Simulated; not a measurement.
**Bi: the effect of functional**

Crystal: Bi.

```xyz
2
Lattice="3.4886 -3.1326 0.0000 3.4886 3.1326 0.0000 -1.2602 0.0000 3.1136" Properties=species:S:1:pos:R:3 pbc="T T T"
Bi    4.1738    0.0000    2.6695
Bi    1.5432    0.0000    0.4440
```

This isn't the form of Bi at room conditions, which is rhombohedral.

Alike in all runs:

```yaml
Program: an electronic-structure code
Task: band structure
Potentials_or_basis: all-electron LAPW, scalar-relativistic
Cutoff: 190 eV (chosen from the basis error)
Basis_error_allowed: 0.001 eV/atom
k_mesh: 6 × 6 × 9
Occupations: fermi-dirac, width 0.05 eV
Spin: no spin polarisation
```

```tsv
functional	pressure (GPa)	largest force (eV/Å)
PBEsol	-2.4	0.06
LDA	?	?
r2SCAN	-0.8	0.15
```

Q: What does the run with functional LDA give?

A: Pressure -3.6 GPa; largest force 0.09 eV/Å.

Timing: 3 timed runs behind this (inputs of 2 atoms) took 36 to 44 s of wall time each, on one thread of Arm Neoverse V2. The hosts were shared with other jobs. The program was a development build.
